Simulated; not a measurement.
# Ca3SiO5: Coordination and ¹⁷O quadrupole coupling

Cell: a Materials Project structure (computed, not necessarily an observed phase), taken as it stands.

Space group P6_3mc (No. 186); a = 7.2509, c = 5.5578 Å, γ = 120.00°.

```csv
site,Wyckoff,site symmetry,x,y,z
Ca,6c,.m.,0.8490,0.6979,0.2657
Si,2b,3m.,0.6667,0.3333,0.7356
O9,6c,.m.,0.7907,0.5814,0.8356
O10,2a,3m.,0.0000,0.0000,0.0244
O13,2b,3m.,0.6667,0.3333,0.4346
```

One atom of each set is listed.

All values are calculated (DFT, r2SCAN, plane waves and PAW, scalar-relativistic, 500 eV cutoff, Γ-centred 4×4×4 k-points, Fermi–Dirac smearing 0.02 eV), not measured.

Q(¹⁷O) = -25.58 mb.

Q: Order the O environments from the weakest to the strongest quadrupole coupling.
A. O13: 1 Si at 1.67 Å; also 3 Ca at 2.47 Å
B. O10: 6 Ca at 2.32–2.38 Å
C. O9: 1 Si at 1.65 Å; also 4 Ca at 2.38–3.25 Å

A: B (1.55 MHz, η = 0.00), C (2.34 MHz, η = 0.16), A (2.85 MHz, η = 0.00).

An axis of threefold or higher order runs through O10 and O13, so V_zz lies along it and η is zero. At O9 V_zz points along its bond to Si (within 8°). Like point charges on the first shell alone (each adding as 1/d³) would give another order (O10 < O13 < O9): the kind of neighbour, the covalent part of each bond and the atoms beyond the first shell count as well.

The largest force is 0.4 eV/Å, so the atoms aren't at the calculated equilibrium and relaxing them would move these values.

Run time: the run behind this (18 atoms in its input) took 75 s of wall time on one thread of Arm Neoverse V1. Command: `dft run input.yaml --threads 1 --pin off --max-ram 2560MiB --backend cpu --events-out ev --progress --plain --runs-dir out`. The host was shared, and the program was a development build.
